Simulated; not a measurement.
Crystal: LaGe3Ir.

```xyz
5
Lattice="-2.2236 2.2236 5.0518 2.2236 -2.2236 5.0518 2.2236 2.2236 -5.0518" Properties=species:S:1:pos:R:3 pbc="T T T"
Ir    0.0000    0.0000    2.4124
La    0.0000    0.0000    5.8452
Ge    0.0000    0.0000    0.0049
Ge    0.0000    2.2236    3.4618
Ge    2.2236    0.0000    3.4618
```

The cell is a database's computed one.

```yaml
Program: an electronic-structure code
Task: relaxation of cell and atoms
Functional: PBEsol
Potentials_or_basis: built-in PAW
Cutoff: "420 eV (not typed: the program's choice for these potentials)"
k_mesh: 8 × 8 × 8
Occupations: fermi-dirac, width 0.05 eV
Spin: no spin polarisation
```

At the start: volume 19.98 Å³/atom.

How do energy, volume and symmetry change on relaxing?

It ends after 5 steps and the volume is 19.56 Å³/atom (-2.1 %); space group I4mm (No. 107, to 0.05 Å).

The path:
```csv
step,energy change (eV),largest force (eV/Å),volume (Å³)
1,0.0000,0.0420,99.91
2,-0.0109,0.0456,96.61
3,-0.0163,0.0050,97.85
4,-0.0163,0.0020,97.80
5,-0.0159,0.0020,97.80
```

Final structure:
```yaml
crystal:
  lattice:
    - [-2.20599, 2.20599, 5.02433]
    - [2.20599, -2.20599, 5.02433]
    - [2.20599, 2.20599, -5.02433]
  atoms:
    - { symbol: Ir, position: [0.23808, 0.23808, 0.00000] }
    - { symbol: La, position: [0.57891, 0.57891, 0.00000] }
    - { symbol: Ge, position: [0.99992, 0.99992, 0.00000] }
    - { symbol: Ge, position: [0.84306, 0.34306, 0.50000] }
    - { symbol: Ge, position: [0.34306, 0.84306, 0.50000] }
```

Caveat: the plane-wave basis is chosen anew once the cell has moved, so the energies of steps on either side of that aren't comparable; the PAW data sets come from PBE, with cores solved anew for the run's functional, which leaves a small shift of forces and pressure.

A run of the PBEsol cell relaxation behind this (5 atoms in its input) took 1.9 min of wall time on one thread of Intel Xeon at 2.3 GHz, with a peak memory of 0.57 GiB. The command was `dft run input.yaml --threads 1 --pin off --max-ram 3584MiB --backend cpu --events-out ev --progress --plain --runs-dir out`. The host was shared, and the program was a development build.
